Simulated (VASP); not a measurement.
# TlBr (Fm-3m) in VASP: further runs

The runs below take TlBr through single point, with PBE+D3(BJ).

All numbers are computed with VASP 6.6.1; they aren't measurements. Logs are shortened: lines on timing, memory, paths and dates and some standing lists are left out, and cuts for length are marked.

### 1 The crystal as given

The structure is cubic, space group Fm-3m (No. 225). The conventional cell has a = 6.778 Å, b = 6.778 Å, c = 6.778 Å, α = 90.00°, β = 90.00°, γ = 90.00°. Tl (site symmetry m-3m) is surrounded by 6 Br at 3.39 Å. Br (site symmetry m-3m) has 6 Tl at 3.39 Å as nearest neighbours.

The cell comes from a database or a generator and needn't be the stable form of this composition.

### 2 Single point, PBE+D3(BJ)

INCAR

```
ALGO = Fast
EDIFF = 1E-7
ENCUT = 520
GGA = PE
ISIF = 2
ISMEAR = 0
IVDW = 12
LASPH = True
LCHARG = False
LREAL = False
LWAVE = False
NBANDS = 17
NELM = 100
PREC = Accurate
SIGMA = 0.02
```

KPOINTS

```
k-points
0
Gamma
  8 8 8
```

POSCAR

```
TlBr
1.0
    0.0000000000      3.3887568615      3.3887568615
    3.3887568615      0.0000000000      3.3887568615
    3.3887568615      3.3887568615      0.0000000000
Tl Br
1 1
Direct
    0.0000000000      0.0000000000      0.0000000000
    0.5000000000      0.5000000000      0.5000000000
```

Potentials or basis: VASP PAW PBE potentials, release 64 (Tl_d, Br).

Command:

```
$ cat potpaw_PBE.64/Tl_d/POTCAR potpaw_PBE.64/Br/POTCAR > POTCAR
$ mpirun -np 1 vasp_std > vasp.out
```

OUTCAR:

```text
EDIFF = 1E-7
   ENCUT = 520
   GGA = PE
   ISIF = 2
   ISMEAR = 0
   IVDW = 12
   LASPH = True
   LREAL = False
   NELM = 100
   PREC = Accurate
 IVDW          = 12

 ion  position               nearest neighbor table
   1  0.000  0.000  0.000-   2 3.39   2 3.39   2 3.39   2 3.39   2 3.39   2 3.39
   2  0.500  0.500  0.500-   1 3.39   1 3.39   1 3.39   1 3.39   1 3.39   1 3.39

  LATTYP: Found a face centered cubic cell.
 ALAT       =     6.7775137230

  Lattice vectors:

 A1 = (   0.0000000000,   3.3887568615,   3.3887568615)
 A2 = (   3.3887568615,   0.0000000000,   3.3887568615)
 A3 = (   3.3887568615,   3.3887568615,   0.0000000000)

Analysis of symmetry for initial positions (statically):
=====================================================================
 Subroutine PRICEL returns:
 Original cell was already a primitive cell.

 Routine SETGRP: Setting up the symmetry group for a
 face centered cubic supercell.

 Subroutine GETGRP returns: Found 48 space group operations
 (whereof 48 operations were pure point group operations)
 out of a pool of 48 trial point group operations.

The static configuration has the point symmetry O_h .

Analysis of symmetry for dynamics (positions and initial velocities):
=====================================================================
 Subroutine PRICEL returns:
 Original cell was already a primitive cell.

 Routine SETGRP: Setting up the symmetry group for a
 face centered cubic supercell.

 Subroutine GETGRP returns: Found 48 space group operations
 (whereof 48 operations were pure point group operations)
 out of a pool of 48 trial point group operations.

The dynamic configuration has the point symmetry O_h .

 Subroutine INISYM returns: Found 48 space group operations
 (whereof 48 operations are pure point group operations),
 and found     1 'primitive' translations

----------------------------------------------------------------------------------------

                                     Primitive cell

  volume of cell :      77.8308

  direct lattice vectors                    reciprocal lattice vectors
     0.000000000  3.388756862  3.388756862    -0.147546732  0.147546732  0.147546732
     3.388756862  0.000000000  3.388756862     0.147546732 -0.147546732  0.147546732
     3.388756862  3.388756862  0.000000000     0.147546732  0.147546732 -0.147546732

  length of vectors
     4.792425913  4.792425913  4.792425913     0.255558436  0.255558436  0.255558436

  position of ions in fractional coordinates (direct lattice)
     0.000000000  0.000000000  0.000000000
     0.500000000  0.500000000  0.500000000

  ion indices of the primitive-cell ions
   primitive index   ion index
                 1           1
                 2           2

----------------------------------------------------------------------------------------

 KPOINTS: k-points

Automatic generation of k-mesh.
 Grid dimensions read from file:
 generate k-points for:    8    8    8

 Generating k-lattice:

  Cartesian coordinates                     Fractional coordinates (reciprocal lattice)
    -0.018443341  0.018443341  0.018443341     0.125000000  0.000000000  0.000000000
     0.018443341 -0.018443341  0.018443341     0.000000000  0.125000000  0.000000000
     0.018443341  0.018443341 -0.018443341     0.000000000  0.000000000  0.125000000

  Length of vectors
     0.031944805  0.031944805  0.031944805

  Shift w.r.t. Gamma in fractional coordinates (k-lattice)
     0.000000000  0.000000000  0.000000000

 Subroutine IBZKPT returns following result:
 ===========================================

 Found     29 irreducible k-points:

 Following reciprocal coordinates:
            Coordinates               Weight
  0.000000  0.000000  0.000000      1.000000
  0.125000  0.000000  0.000000      8.000000
  0.250000  0.000000  0.000000      8.000000
  0.375000  0.000000  0.000000      8.000000
  0.500000  0.000000  0.000000      4.000000
  0.125000  0.125000  0.000000      6.000000
[... 16 lines left out ...]
  0.500000  0.250000  0.125000     48.000000
 -0.375000  0.250000  0.125000     24.000000
 [... further k-points ...]
   k-points           NKPTS =     29   k-points in BZ     NKDIM =     29   number of bands    NBANDS=     17
   number of dos      NEDOS =    301   number of ions     NIONS =      2
   total plane-waves  NPLWV =  46656
   dimension x,y,z NGX =    36 NGY =   36 NGZ =   36
   dimension x,y,z NGXF=    72 NGYF=   72 NGZF=   72
   ions per type =               1   1
   NGX,Y,Z   is equivalent  to a cutoff of  12.49, 12.49, 12.49 a.u.
   NGXF,Y,Z  is equivalent  to a cutoff of  24.98, 24.98, 24.98 a.u.
 SYSTEM =  unknown system
   PREC   = accura    normal or accurate (medium, high low for compatibility)
   ISTART =      0    job   : 0-new  1-cont  2-samecut
   ICHARG =      2    charge: 1-file 2-atom 10-const
   ISPIN  =      1    spin polarized calculation?
   LNONCOLLINEAR =      F non collinear calculations
   LSORBIT =      F    spin-orbit coupling
   LASPH  =      T    aspherical Exc in radial PAW
   ENCUT  =  520.0 eV  38.22 Ry    6.18 a.u.   8.91  8.91  8.91*2*pi/ulx,y,z
   NELM   =    100;   NELMIN=  2; NELMDL= -5     # of ELM steps
   EDIFF  = 0.1E-06   stopping-criterion for ELM
   LREAL  =      F    real-space projection
   EDIFFG = 0.1E-05   stopping-criterion for IOM
   NSW    =      0    number of steps for IOM
   IBRION =     -1    ionic relax: 0-MD 1-quasi-New 2-CG
   NFREE  =      0    steps in history (QN), initial steepest desc. (CG)
   ISIF   =      2    stress and relaxation
   ISYM   =      2    0-nonsym 1-usesym 2-fastsym
   POTIM  = 0.5000    time-step for ionic-motion
   TEBEG  =    0.0;   TEEND  =   0.0 temperature during run
   PSTRESS=    0.0 pullay stress
   NELECT =      20.0000    total number of electrons
   NUPDOWN=      -1.0000    fix difference up-down
   EMIN   =  10.00;   EMAX   =-10.00  energy-range for DOS
   EFERMI =   0.00;   METHOD = LEGACY
   ISMEAR =     0;   SIGMA  =   0.02  broadening in eV -4-tet -1-fermi 0-gaus
   EFERMI_NEDOS =   21; number of points for ismear=-14 and -15
   IALGO  =     68    algorithm
   IMIX   =      4    mixing-type and parameters
     AMIX     =   0.40;   BMIX     =  1.00
     AMIX_MAG =   1.60;   BMIX_MAG =  1.00
  volume/ion in A,a.u.               =      38.92       262.61
  Fermi-wavevector in a.u.,A,eV,Ry     =   1.040801  1.966829 14.738742  1.083267
  Thomas-Fermi vector in A             =   2.175393
   LORBIT       =      0    0 simple, 1 ext, 2 COOP (PROOUT), +10 PAW based schemes
   GGA     = PE    functional components
   LHFCALC =     F    Hartree Fock is set to
   AEXX    =    0.0000 exact exchange contribution
   IVDW    =    12    specifies the selected vdW correction
   LEPSILON=     F    determine dielectric tensor
   LRPA    =     F    only Hartree local field effects (RPA)
 non-spin polarized calculation
 RMM-DIIS sequential band-by-band and
 Gauss-broadening in eV      SIGMA  =   0.02
  energy-cutoff  :      520.00
  volume of cell :       77.83
 maximum number of plane-waves:      2120
   NGX = 17   NGY = 17   NGZ = 17

 number of electron      20.0000007 magnetization

 Free energy of the ion-electron system (eV)
  ---------------------------------------------------
  ext. energy  EPLUGINS =         0.00000000
  ---------------------------------------------------
  free energy    TOTEN  =        -5.63657119 eV

  energy without entropy =       -5.63657119  energy(sigma->0) =       -5.63657119

 E-fermi :   1.0336     XC(G=0):  -7.8433

 val. band max:        0.9215258303   @ k =   0.5000   0.0000   0.0000
 cond. band min:       3.2353052547   @ k =   0.5000   0.0000   0.0000
 fundamental gap:      2.3137794244
 Fermi energy:         1.0336058200

 k-point     1 :       0.0000    0.0000    0.0000
  band No.  band energies     occupation
      1     -12.6178      2.00000
      2      -9.0034      2.00000
      3      -9.0034      2.00000
      4      -9.0034      2.00000
      5      -8.9934      2.00000
      6      -8.9934      2.00000
[... 9 lines left out ...]
     16       9.1645      0.00000
     17       9.4038      0.00000

 k-point     2 :       0.1250    0.0000    0.0000
  band No.  band energies     occupation
      1     -12.5992      2.00000
      2      -9.0032      2.00000
      3      -9.0020      2.00000
      4      -9.0020      2.00000
      5      -8.9948      2.00000
      6      -8.9948      2.00000
[... 9 lines left out ...]
     16       9.4344      0.00000
     17      10.4736      0.00000

 k-point     3 :       0.2500    0.0000    0.0000
  band No.  band energies     occupation
      1     -12.5537      2.00000
      2      -9.0082      2.00000
      3      -9.0082      2.00000
      4      -9.0029      2.00000
      5      -8.9888      2.00000
      6      -8.9888      2.00000
[... 9 lines left out ...]
     16      10.1024      0.00000
     17      12.0890      0.00000

 k-point     4 :       0.3750    0.0000    0.0000
  band No.  band energies     occupation
      1     -12.5072      2.00000
      2      -9.0167      2.00000
      3      -9.0167      2.00000
      4      -9.0030      2.00000
      5      -8.9803      2.00000
      6      -8.9803      2.00000
[... 9 lines left out ...]
     16      11.0929      0.00000
     17      12.3579      0.00000

 k-point     5 :       0.5000    0.0000    0.0000
  band No.  band energies     occupation
      1     -12.4875      2.00000
      2      -9.0204      2.00000
      3      -9.0204      2.00000
      4      -9.0032      2.00000
      5      -8.9767      2.00000
      6      -8.9767      2.00000
[... 9 lines left out ...]
     16      12.0018      0.00000
     17      12.0018      0.00000

 k-point     6 :       0.1250    0.1250    0.0000
  band No.  band energies     occupation
      1     -12.5942      2.00000
      2      -9.0055      2.00000
      3      -8.9996      2.00000
      4      -8.9988      2.00000
      5      -8.9988      2.00000
      6      -8.9913      2.00000
[... 9 lines left out ...]
     16       9.9324      0.00000
     17      10.0773      0.00000

 k-point     7 :       0.2500    0.1250    0.0000
  band No.  band energies     occupation
      1     -12.5607      2.00000
      2      -9.0062      2.00000
      3      -9.0031      2.00000
      4      -8.9990      2.00000
      5      -8.9919      2.00000
      6      -8.9862      2.00000
[... 9 lines left out ...]
     16      10.6288      0.00000
     17      11.3595      0.00000

 k-point     8 :       0.3750    0.1250    0.0000
  band No.  band energies     occupation
      1     -12.5175      2.00000
      2      -9.0080      2.00000
      3      -9.0067      2.00000
      4      -9.0022      2.00000
      5      -8.9833      2.00000
      6      -8.9785      2.00000
[... 9 lines left out ...]
     16      11.5248      0.00000
     17      12.4404      0.00000
[... 203 lines left out ...]
      1     -12.5025      2.00000
      2      -9.0138      2.00000
      3      -8.9843      2.00000
      4      -8.9735      2.00000
      5      -8.9713      2.00000
      6      -8.9256      2.00000
[... 9 lines left out ...]
     16      12.9087      0.00000
     17      13.0105      0.00000

 k-point    20 :      -0.3750    0.3750    0.0000
  band No.  band energies     occupation
      1     -12.4922      2.00000
      2      -9.0070      2.00000
      3      -8.9937      2.00000
      4      -8.9793      2.00000
      5      -8.9739      2.00000
      6      -8.9335      2.00000
[... 9 lines left out ...]
     16      12.0841      0.00000
     17      13.0103      0.00000

 k-point    21 :       0.5000    0.5000    0.0000
  band No.  band energies     occupation
      1     -12.5050      2.00000
      2      -9.0175      2.00000
      3      -8.9790      2.00000
      4      -8.9694      2.00000
      5      -8.9694      2.00000
      6      -8.9106      2.00000
[... 9 lines left out ...]
     16      12.7369      0.00000
     17      13.6960      0.00000

 k-point    22 :       0.3750    0.2500    0.1250
  band No.  band energies     occupation
      1     -12.5310      2.00000
      2      -9.0056      2.00000
      3      -9.0011      2.00000
      4      -8.9979      2.00000
      5      -8.9874      2.00000
      6      -8.9761      2.00000
[... 9 lines left out ...]
     16      11.0683      0.00000
     17      11.7682      0.00000

 k-point    23 :       0.5000    0.2500    0.1250
  band No.  band energies     occupation
      1     -12.5011      2.00000
      2      -9.0069      2.00000
      3      -9.0010      2.00000
      4      -8.9949      2.00000
      5      -8.9798      2.00000
      6      -8.9666      2.00000
[... 9 lines left out ...]
     16      11.6527      0.00000
     17      12.3453      0.00000

 k-point    24 :      -0.3750    0.2500    0.1250
  band No.  band energies     occupation
      1     -12.4887      2.00000
      2      -9.0094      2.00000
      3      -8.9969      2.00000
      4      -8.9960      2.00000
      5      -8.9757      2.00000
      6      -8.9633      2.00000
[... 9 lines left out ...]
     16      12.2612      0.00000
     17      12.4515      0.00000

 [... further k-points ...]

------------------------ aborting loop because EDIFF is reached ----------------------------------------

 Edisp (eV)   -0.48325

 E8    (eV) :    -0.2287

  FORCE on cell =-STRESS in cart. coord.  units (eV):
  Direction    XX          YY          ZZ          XY          YZ          ZX
  --------------------------------------------------------------------------------------
  -------------------------------------------------------------------------------------
  Total      -0.01548    -0.01548    -0.01548     0.00000     0.00000    -0.00000
  in kB      -0.31875    -0.31875    -0.31875     0.00000     0.00000    -0.00000
  external pressure =       -0.32 kB  Pullay stress =        0.00 kB

 VOLUME and BASIS-vectors are now :
 -----------------------------------------------------------------------------
  energy-cutoff  :      520.00
  volume of cell :       77.83
      direct lattice vectors                 reciprocal lattice vectors
     0.000000000  3.388756862  3.388756862    -0.147546732  0.147546732  0.147546732
     3.388756862  0.000000000  3.388756862     0.147546732 -0.147546732  0.147546732
     3.388756862  3.388756862  0.000000000     0.147546732  0.147546732 -0.147546732

 POSITION                                       TOTAL-FORCE (eV/Angst)
 -----------------------------------------------------------------------------------
      0.00000      0.00000      0.00000         0.000000     -0.000000     -0.000000
      3.38876      3.38876      3.38876        -0.000000      0.000000      0.000000
 -----------------------------------------------------------------------------------
    total drift:                                0.000000      0.000000      0.000000

  FREE ENERGIE OF THE ION-ELECTRON SYSTEM (eV)
  ---------------------------------------------------
  free  energy   TOTEN  =        -6.1198177885 eV

  energy  without entropy=       -6.1198177885  energy(sigma->0) =       -6.11981779
```

Wall time 29 s (1 thread of AMD EPYC 9R14 (Zen 4), shared host); peak memory 0.19 GiB.

What came out:

- Free energy: -6.1198 eV
- Pressure: 0.0 GPa
- Band gap on the k mesh: 2.31 eV, direct
- Dispersion energy per atom: -0.242 eV

Caveat: spin-orbit coupling is left out, which as a rule narrows the gap of such compounds by several tenths of an eV. A k mesh can miss the band edges.

(Continued in part 2 of 2.)
